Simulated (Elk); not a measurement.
Input and output for TiPt: DFT, PBEsol, all-electron APW+lo, Dirac cores, scalar-relativistic bands (Elk 11.2.3 with local patches).

The cell is entry 1523470 of the Crystallography Open Database, unrelaxed.

Command: `OMP_NUM_THREADS=1 elk` It took 35 s on 1 thread of Arm Neoverse V2 (shared host), peak memory 0.08 GiB.

```
tasks
  0
  10

xctype
  22

rgkmax
  7.0

gmaxvr
  12.0

lmaxapw
  8

lmaxo
  6

lmaxi
  3

nrmtscf
  1.5

nempty
  10

epspot
  1e-06

epsengy
  1e-05

maxscl
  120

lradstp
  4

swidth
  0.003

sppath
  './'

avec
  0.00000000000 6.03200578981 6.03200578981
  6.03200578981 0.00000000000 6.03200578981
  6.03200578981 6.03200578981 0.00000000000

atoms
  2
  'Ti.in'
  2
  0.250000000000 0.250000000000 0.250000000000   0.000 0.000 0.000
  0.750000000000 0.750000000000 0.750000000000   0.000 0.000 0.000
  'Pt.in'
  2
  0.000000000000 0.000000000000 0.000000000000   0.000 0.000 0.000
  0.500000000000 0.500000000000 0.500000000000   0.000 0.000 0.000

ngridk
  7 7 7

wplot
  150 100 1
  -0.45 0.75
```

Muffin-tin radii in the species files: Ti 2.29, Pt 2.67 bohr.

INFO.OUT (atomic units):

```
┌─────────────────────────┐
│ Elk code version 11.2.3 │
└─────────────────────────┘
All units are atomic (Hartree, Bohr, etc.)
┌─────────────────────────────────────────────────┐
│ Ground-state run starting from atomic densities │
└─────────────────────────────────────────────────┘
Lattice vectors :
   0.000000000       6.032005790       6.032005790
   6.032005790       0.000000000       6.032005790
   6.032005790       6.032005790       0.000000000
Reciprocal lattice vectors :
 -0.5208205634      0.5208205634      0.5208205634
  0.5208205634     -0.5208205634      0.5208205634
  0.5208205634      0.5208205634     -0.5208205634
Unit cell volume      :    438.9501935
Brillouin zone volume :   0.5650987677
Muffin-tin inner radius fraction :   0.1000000000E-01
Nuclei treated as point charges
Species : 1 (Ti)
 parameters loaded from : Ti.in
 name : titanium
 nuclear charge    :   -22.00000000
 electronic charge :    22.00000000
 atomic mass :    87256.20317
 muffin-tin radius :    2.290000000
 number of radial points in muffin-tin :    749
 inner part over the whole radius :   0.9306612033E-02
 number on inner part of muffin-tin    :    529
 approximate nuclear radius :   0.6805665174E-04
 number of mesh points to nuclear radius :    259
 atomic positions (lattice), magnetic fields (Cartesian) :
  1 :   0.00000000  0.00000000  0.00000000    0.00000000  0.00000000  0.00000000
  2 :   0.50000000  0.50000000  0.50000000    0.00000000  0.00000000  0.00000000
Species : 2 (Pt)
 parameters loaded from : Pt.in
 name : platinum
 nuclear charge    :   -78.00000000
 electronic charge :    78.00000000
 atomic mass :    355605.4401
 muffin-tin radius :    2.670000000
 number of radial points in muffin-tin :   1049
 inner part over the whole radius :   0.9563674642E-02
 number on inner part of muffin-tin    :    757
 approximate nuclear radius :   0.1029052813E-03
 number of mesh points to nuclear radius :    411
 atomic positions (lattice), magnetic fields (Cartesian) :
  1 :  -0.25000000 -0.25000000 -0.25000000    0.00000000  0.00000000  0.00000000
  2 :   0.25000000  0.25000000  0.25000000    0.00000000  0.00000000  0.00000000
Total number of atoms per unit cell :    4
Total muffin-tin volume :    260.0665020
 ratio of muffin-tin to unit cell volume :   0.5924738294
Spin treatment :
 spin-unpolarised
Number of Bravais lattice symmetries :   48
Number of crystal symmetries         :   96
Crystal has inversion symmetry
Real symmetric eigensolver will be used
k-point grid :      7     7     7
k-point offset :    0.000000000       0.000000000       0.000000000
k-point set is reduced with full crystal symmetry group
Total number of k-points :       20
Muffin-tin radius times maximum |G+k| :    7.000000000
 using average radius
Maximum |G+k| for APW functions       :    2.822580645
Maximum (1/2)|G+k|²                   :    3.983480749
Maximum |G| for potential and density :    12.00000000
Constant for pseudocharge density :    8
 order of it for each species :   15  15
 order of it for pair densities of each species (exact exchange by exxq0 0: 15) :    8  11
Radial integration step length :    4
G-vector grid sizes :     35    35    35
Number of G-vectors :    12675
Maximum angular momentum used for
 APW functions            :    8
 outer part of muffin-tin :    6
 inner part of muffin-tin :    3
Total nuclear charge    :   -200.0000000
Total core charge       :    116.0000000
Total valence charge    :    84.00000000
Total excess charge     :    0.000000000
Total electronic charge :    200.0000000
Effective Wigner radius, rₛ :   0.8061803591
Number of empty states         :     40
Total number of valence states :     83
Total number of core states    :    116
Third-order local-orbitals added for an l without core states : T
Total number of local-orbitals :    112
Exchange-correlation functional :     22     0     0
 PBEsol, Phys. Rev. Lett. 100, 136406 (2008)
 gradient requirement :    1
 generalised gradient approximation (GGA)
Smearing type :    3
 Fermi-Dirac
Smearing width :   0.3000000000E-02
Effective electronic temperature (K) :    947.3250744
Mixing type :    3
 Broyden mixing, J. Phys. A: Math. Gen. 17, L317 (1984)
Kohn-Sham potential initialised from atomic data
┌──────────────────────────────┐
│ Self-consistent loop started │
└──────────────────────────────┘
┌─────────────────┐
│ Loop number : 1 │
└─────────────────┘
Energies :
 Fermi                       :     0.24101838430251
 sum of occupied eigenvalues :     -23664.908901875
 electron kinetic            :      43899.968590171
 core electron kinetic       :      42137.557625625
 Coulomb                     :     -81704.125891116
 Coulomb potential           :     -66582.479058238
 nuclear-nuclear             :     -3545.6885913296
 electron-nuclear            :     -89817.213359542
 Hartree                     :      11658.776059756
 Madelung                    :     -48412.886361997
 xc potential                :     -982.39843380834
 exchange                    :     -772.28786806682
 correlation                 :     -12.923116320624
 electron entropic           :    -0.50528523643982E-02
 total energy                :     -38589.373338184
Density of states at Fermi energy :    163.3729520
 (states/Hartree/unit cell)
Estimated indirect band gap :   0.3360526571E-02
 from k-point 15 to k-point 3
Estimated direct band gap   :   0.5372060880E-02
 at k-point 15
Charges :
 core                        :    116.0000000
 valence                     :    84.00000000
 interstitial                :    6.406441483
[... lines left out ...]
 error                       :   0.1897452364E-02
┌─────────────────┐
│ Loop number : 2 │
└─────────────────┘
Energies :
 Fermi                       :     0.24176921974585
 sum of occupied eigenvalues :     -23665.353759041
 electron kinetic            :      43900.720902276
 core electron kinetic       :      42137.526294071
 Coulomb                     :     -81705.212207615
 Coulomb potential           :     -66580.382555448
 nuclear-nuclear             :     -3545.6885913296
 electron-nuclear            :     -89821.534006507
 Hartree                     :      11662.010390222
 Madelung                    :     -48415.020929891
 xc potential                :     -985.69210586871
 exchange                    :     -772.34004650483
 correlation                 :     -12.923635040541
 electron entropic           :    -0.48823128835069E-02
 total energy                :     -38589.759869197
Density of states at Fermi energy :    157.0512639
 (states/Hartree/unit cell)
Estimated indirect band gap :   0.2286653307E-02
 from k-point 3 to k-point 16
Estimated direct band gap   :   0.7345409587E-02
 at k-point 15
Charges :
 core                        :    116.0000000
 valence                     :    84.00000000
 interstitial                :    6.378896135
 muffin-tins (core leakage)
  species : 1 (Ti)
   atom 1                    :    20.20898988     ( -0.7469117822E-06)
   atom 2                    :    20.20898988     ( -0.7469117822E-06)
  species : 2 (Pt)
   atom 1                    :    76.60156206     (  0.3558035128E-03)
   atom 2                    :    76.60156206     (  0.3558035128E-03)
 total in muffin-tins        :    193.6211039
 total calculated charge     :    199.9981271
 total charge                :    200.0000000
 error                       :   0.1872892194E-02
RMS change in Kohn-Sham potential (target) :   0.3334846837     (  0.1000000000E-05)
Absolute change in total energy (target)   :   0.3865310125     (  0.1000000000E-04)
[... loops left out ...]
┌──────────────────┐
│ Loop number : 18 │
└──────────────────┘
Energies :
 Fermi                       :     0.35083931677753
 sum of occupied eigenvalues :     -23656.525046110
 electron kinetic            :      43925.364323590
 core electron kinetic       :      42139.523802928
 Coulomb                     :     -81727.726117115
 Coulomb potential           :     -66546.462602510
 nuclear-nuclear             :     -3545.6885913296
 electron-nuclear            :     -89901.767884362
 Hartree                     :      11719.730358576
 Madelung                    :     -48454.494815860
 xc potential                :     -1035.4267671906
 exchange                    :     -773.68338711825
 correlation                 :     -12.932610491522
 electron entropic           :    -0.49213375453191E-02
 total energy                :     -38588.982712472
Density of states at Fermi energy :    168.8729310
 (states/Hartree/unit cell)
Estimated indirect band gap :   0.2508772588E-03
 from k-point 17 to k-point 16
Estimated direct band gap   :   0.5715070048E-02
 at k-point 12
Charges :
 core                        :    116.0000000
 valence                     :    84.00000000
 interstitial                :    5.636069503
 muffin-tins (core leakage)
  species : 1 (Ti)
   atom 1                    :    20.02792609     ( -0.7469860481E-06)
   atom 2                    :    20.02792609     ( -0.7469860481E-06)
  species : 2 (Pt)
   atom 1                    :    77.15403916     (  0.3124950407E-03)
   atom 2                    :    77.15403916     (  0.3124950407E-03)
 total in muffin-tins        :    194.3639305
 total calculated charge     :    199.9984445
 total charge                :    200.0000000
 error                       :   0.1555452915E-02
RMS change in Kohn-Sham potential (target) :   0.6495504738E-07 (  0.1000000000E-05)
Absolute change in total energy (target)   :   0.8011556929E-06 (  0.1000000000E-04)
Convergence targets achieved
┌──────────────────┐
│ Loop number : 19 │
└──────────────────┘
Energies :
 Fermi                       :     0.35083931588419
 sum of occupied eigenvalues :     -23656.525045301
 electron kinetic            :      43925.364322782
 core electron kinetic       :      42139.523802946
 Coulomb                     :     -81727.726115891
 Coulomb potential           :     -66546.462605733
 nuclear-nuclear             :     -3545.6885913296
 electron-nuclear            :     -89901.767878659
 Hartree                     :      11719.730354097
 Madelung                    :     -48454.494813025
 xc potential                :     -1035.4267623503
 exchange                    :     -773.68338707797
 correlation                 :     -12.932610490212
 electron entropic           :    -0.49213377259011E-02
 total energy                :     -38588.982712015
Density of states at Fermi energy :    168.8729367
 (states/Hartree/unit cell)
Estimated indirect band gap :   0.2508777922E-03
 from k-point 17 to k-point 16
Estimated direct band gap   :   0.5715070045E-02
 at k-point 12
Charges :
 core                        :    116.0000000
 valence                     :    84.00000000
 interstitial                :    5.636069515
 muffin-tins (core leakage)
  species : 1 (Ti)
   atom 1                    :    20.02792615     ( -0.7469847709E-06)
   atom 2                    :    20.02792615     ( -0.7469847709E-06)
  species : 2 (Pt)
   atom 1                    :    77.15403909     (  0.3124950432E-03)
   atom 2                    :    77.15403909     (  0.3124950432E-03)
 total in muffin-tins        :    194.3639305
 total calculated charge     :    199.9984445
 total charge                :    200.0000000
 error                       :   0.1555452915E-02
┌──────────────────────────────┐
│ Self-consistent loop stopped │
└──────────────────────────────┘
Wrote STATE.OUT
```

EVALCORE.OUT:

```
Species :    1 (Ti), atom :    1
 n =  1, l =  0, k =  1 :   -178.1475335    
 n =  2, l =  0, k =  1 :   -19.17859480    
 n =  2, l =  1, k =  1 :   -15.92681051    
 n =  2, l =  1, k =  2 :   -15.71509991    
Species :    1 (Ti), atom :    2
 n =  1, l =  0, k =  1 :   -178.1475335    
 n =  2, l =  0, k =  1 :   -19.17859480    
 n =  2, l =  1, k =  1 :   -15.92681051    
 n =  2, l =  1, k =  2 :   -15.71509991    
Species :    2 (Pt), atom :    1
 n =  1, l =  0, k =  1 :   -2876.592262    
 n =  2, l =  0, k =  1 :   -504.6118143    
 n =  2, l =  1, k =  1 :   -483.6015358    
 n =  2, l =  1, k =  2 :   -420.0868733    
 n =  3, l =  0, k =  1 :   -118.1794633    
 n =  3, l =  1, k =  1 :   -108.7583580    
 n =  3, l =  1, k =  2 :   -94.79653581    
 n =  3, l =  2, k =  2 :   -79.12251497    
 n =  3, l =  2, k =  3 :   -76.11264505    
 n =  4, l =  0, k =  1 :   -25.03396375    
 n =  4, l =  1, k =  1 :   -21.03992170    
 n =  4, l =  1, k =  2 :   -17.71099315    
 n =  4, l =  2, k =  2 :   -11.17340947    
 n =  4, l =  2, k =  3 :   -10.55433970    
 n =  5, l =  0, k =  1 :   -3.282925849    
Species :    2 (Pt), atom :    2
 n =  1, l =  0, k =  1 :   -2876.592262    
 n =  2, l =  0, k =  1 :   -504.6118143    
 n =  2, l =  1, k =  1 :   -483.6015358    
 n =  2, l =  1, k =  2 :   -420.0868733    
 n =  3, l =  0, k =  1 :   -118.1794633    
 n =  3, l =  1, k =  1 :   -108.7583580    
 n =  3, l =  1, k =  2 :   -94.79653581    
 n =  3, l =  2, k =  2 :   -79.12251497    
 n =  3, l =  2, k =  3 :   -76.11264505    
 n =  4, l =  0, k =  1 :   -25.03396375    
 n =  4, l =  1, k =  1 :   -21.03992170    
 n =  4, l =  1, k =  2 :   -17.71099315    
 n =  4, l =  2, k =  2 :   -11.17340947    
 n =  4, l =  2, k =  3 :   -10.55433970    
 n =  5, l =  0, k =  1 :   -3.282925849
```

Next run (hole of 1 electron in 2p3/2 of atom 3 (Pt)), as changes to the input before:

```diff
# blocks are written on one line here
-  2
+  3
+  'Pt_h1.in'
+  1
+  0.000000000000 0.000000000000 0.000000000000   0.000 0.000 0.000
-  2
-  0.000000000000 0.000000000000 0.000000000000   0.000 0.000 0.000
+  1
```

Pt_h1.in (head):

```
 'Pt_h1'    : spsymb
  -78.0000    : spzn
  0.226455E-06    2.6700    42.0382    700    : rminsp, rmt, rmaxsp, nrmt
  22                                        : nstsp
   1   0   1   2.00000  T    : nsp, lsp, ksp, occsp, spcore
   2   0   1   2.00000  T
   2   1   1   2.00000  T
   2   1   2   3.00000  T
   3   0   1   2.00000  T
   3   1   1   2.00000  T
   3   1   2   4.00000  T
   3   2   2   4.00000  T
   3   2   3   6.00000  T
   4   0   1   2.00000  T
   4   1   1   2.00000  T
   4   1   2   4.00000  T
   4   2   2   4.00000  T
   4   2   3   6.00000  T
   4   3   3   6.00000  F
   4   3   4   8.00000  F
   5   0   1   2.00000  T
   5   1   1   2.00000  F
   5   1   2   4.00000  F
   5   2   2   4.00000  F
   5   2   3   6.00000  F
   6   0   1   1.00000  F
```

Command: `OMP_NUM_THREADS=1 elk` It took 41 s on 1 thread of Arm Neoverse V2 (shared host), peak memory 0.08 GiB.

Last loop:

```
Loop number : 21
Energies :
 Fermi                       :     0.35086331791661
 sum of occupied eigenvalues :     -23397.303621099
 electron kinetic            :      43497.066495975
 core electron kinetic       :      41647.943099354
 Coulomb                     :     -80883.783019801
 Coulomb potential           :     -65870.766313003
 nuclear-nuclear             :     -3545.6885913296
 electron-nuclear            :     -88890.155700208
 Hartree                     :      11552.061271737
 Madelung                    :     -47948.399863299
 xc potential                :     -1023.6038040713
 exchange                    :     -764.76989606192
 correlation                 :     -12.942780135117
 electron entropic           :    -0.44122238978869E-02
 total energy                :     -38164.433612246
Density of states at Fermi energy :    143.3304206
 (states/Hartree/unit cell)
Estimated indirect band gap :   0.4031403661E-02
 from k-point 20 to k-point 18
Estimated direct band gap   :   0.5457693461E-02
 at k-point 14
Charges :
 core                        :    115.0000000
 valence                     :    85.00000000
 interstitial                :    5.563584200
 muffin-tins (core leakage)
  species : 1 (Ti)
   atom 1                    :    20.04897667     ( -0.7469783245E-06)
   atom 2                    :    20.04897667     ( -0.7469783245E-06)
  species : 2 (Pt_h1)
   atom 1                    :    77.16849981     (  0.2284703934E-03)
  species : 3 (Pt)
   atom 1                    :    77.16996265     (  0.3120819343E-03)
 total in muffin-tins        :    194.4364158
 total calculated charge     :    199.9986979
 total charge                :    200.0000000
 error                       :   0.1302099013E-02
Wrote STATE.OUT
```

EVALCORE.OUT:

```
Species :    1 (Ti), atom :    1
 n =  1, l =  0, k =  1 :   -178.1414642    
 n =  2, l =  0, k =  1 :   -19.17107633    
 n =  2, l =  1, k =  1 :   -15.91942254    
 n =  2, l =  1, k =  2 :   -15.70770455    
Species :    1 (Ti), atom :    2
 n =  1, l =  0, k =  1 :   -178.1414642    
 n =  2, l =  0, k =  1 :   -19.17107633    
 n =  2, l =  1, k =  1 :   -15.91942254    
 n =  2, l =  1, k =  2 :   -15.70770455    
Species :    2 (Pt_h1), atom :    1
 n =  1, l =  0, k =  1 :   -2889.204021    
 n =  2, l =  0, k =  1 :   -512.4670446    
 n =  2, l =  1, k =  1 :   -492.6191504    
 n =  2, l =  1, k =  2 :   -428.3838629    
 n =  3, l =  0, k =  1 :   -120.9922122    
 n =  3, l =  1, k =  1 :   -111.8748427    
 n =  3, l =  1, k =  2 :   -97.57222464    
 n =  3, l =  2, k =  2 :   -82.36407094    
 n =  3, l =  2, k =  3 :   -79.20766627    
 n =  4, l =  0, k =  1 :   -25.88553561    
 n =  4, l =  1, k =  1 :   -21.92546370    
 n =  4, l =  1, k =  2 :   -18.49246241    
 n =  4, l =  2, k =  2 :   -11.94752531    
 n =  4, l =  2, k =  3 :   -11.29174583    
 n =  5, l =  0, k =  1 :   -3.476844332    
Species :    3 (Pt), atom :    1
 n =  1, l =  0, k =  1 :   -2876.593787    
 n =  2, l =  0, k =  1 :   -504.6136288    
 n =  2, l =  1, k =  1 :   -483.6033189    
 n =  2, l =  1, k =  2 :   -420.0886804    
 n =  3, l =  0, k =  1 :   -118.1812316    
 n =  3, l =  1, k =  1 :   -108.7601271    
 n =  3, l =  1, k =  2 :   -94.79830178    
 n =  3, l =  2, k =  2 :   -79.12430845    
 n =  3, l =  2, k =  3 :   -76.11443612    
 n =  4, l =  0, k =  1 :   -25.03569362    
 n =  4, l =  1, k =  1 :   -21.04165228    
 n =  4, l =  1, k =  2 :   -17.71272249    
 n =  4, l =  2, k =  2 :   -11.17514617    
 n =  4, l =  2, k =  3 :   -10.55607642    
 n =  5, l =  0, k =  1 :   -3.284497841
```

Spin–orbit coupling is left out of the bands (the Dirac cores keep it), which matters for the heavy atoms. Elk's basis wasn't converged run by run.
